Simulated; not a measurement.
The system is Y2C.

```
Y C
1.0
     1.81242    1.04640    5.98800
    -1.81242    1.04640    5.98800
     0.00000   -2.09280    5.98800
Y C
2 1
Cartesian
  0.0000 0.0000 13.3305
  0.0000 0.0000 4.6335
  0.0000 0.0000 0.0000
```

```yaml
Program: an electronic-structure code
Task: single point
Functional: PBE
Potentials_or_basis: built-in PAW
Cutoff: "420 eV (not typed: the program's choice for these potentials)"
k_mesh: 9 × 9 × 9
Occupations: fermi-dirac, width 0.05 eV
Spin: no spin polarisation
```

On this cell: pressure -0.2 GPa; largest force 0.352 eV/Å; band gap on the k mesh none (metal or under the smearing width).

The same run follows on a disturbed copy (atoms moved at random, drawn with an rms of 0.05 Å):

```
CELL_PARAMETERS angstrom
1.81242 1.04640 5.98800
-1.81242 1.04640 5.98800
0.00000 -2.09280 5.98800
ATOMIC_POSITIONS crystal
Y 0.75132 0.74347 0.73595
Y 0.25736 0.26316 0.24844
C 0.98704 0.00103 0.00860
```

Question: What does the disturbed cell give?

Answer: The energy (extrapolated to zero smearing) moves by +12.5 meV/atom; pressure -1.0 GPa; largest force 0.840 eV/Å; band gap on the k mesh none (metal or under the smearing width).

Forces in eV/Å, atoms in the order of the input:
```
Y   -0.070 -0.064 -0.834
Y    0.012 -0.073  0.738
C    0.058  0.137  0.097
```

Stress tensor (GPa, compression positive):
```
-0.98 -0.03 -0.20
-0.03 -1.09  0.03
-0.20  0.03 -0.85
```

Run times: of two timed runs behind this (PBE single point; inputs of 3 atoms), the shorter needed 2.2 s of wall time and the longer 20 s, on 2 threads of AMD EPYC 7R43 (Zen 3). Launch command: `dft run input.yaml --threads 2 --pin off --max-ram 5120MiB --backend cpu --events-out ev --progress --plain --runs-dir out`. The hosts were shared, so the times are rough. The program was a development build.
